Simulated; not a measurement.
What is wrong with this input? (InGaP₂)

Someone meant to compute InGaP₂ with PBEsol, plane waves and PAW and wrote this input.

```yaml
crystal:
  lattice:
    - [2.0273717651, 1.1705036343, 6.6343427726]
    - [-2.0273717651, 1.1705036343, 6.6343427726]
    - [0.0, -2.3410072687, 6.6343427726]
  atoms:
    - { symbol: In, position: [0.500247, 0.500247, 0.500247] }
    - { symbol: Ga, position: [0.000219, 0.000219, 0.000219] }
    - { symbol: P, position: [0.119575, 0.119575, 0.119575] }
    - { symbol: P, position: [0.629958, 0.629958, 0.629958] }
total_charge: -1
basis:
  ecutwfc: 420
kpoints:
  mp_grid: { grid: [12, 12, 12] }
hamiltonian:
  xc: pbesol
scf:
  occupations: { method: fixed }
output:
  forces: true
  stress: true
  eigenvalues: true
```

Command:

```bash
dft run input.yaml --threads 1 --pin off --max-ram 2560MiB --backend cpu --events-out ev --progress --plain --runs-dir out
```

Output, shortened:

```text
Error: inconsistent input (scf.occupations.method, magnetization): a σ = 0 step fill (method: fixed, or a smearing width below the step floor) cannot realise an odd electron count (37) without a locked total moment — the per-k integer fill puts the same N_el/2 bands in each spin channel …
```

Task: What is wrong, and how is it cured?

Result: The fault is a charge on a gapped cell under fixed occupations. An odd number of electrons can't fill whole bands in two equal spin channels. The cure is a smearing, or a spin lock.

The change to the input:

```diff
 scf:
-  occupations: { method: fixed }
+  occupations: { method: gaussian, width: 0.05 }
```

With the mended input the run converges and gives a pressure of -1.71 GPa, a largest force of 0.400 eV/Å, no gap.

The mended run took 26 s on 1 thread of Intel(R) Xeon(R) 6975P-C (Granite Rapids) (shared host), peak memory 0.62 GiB.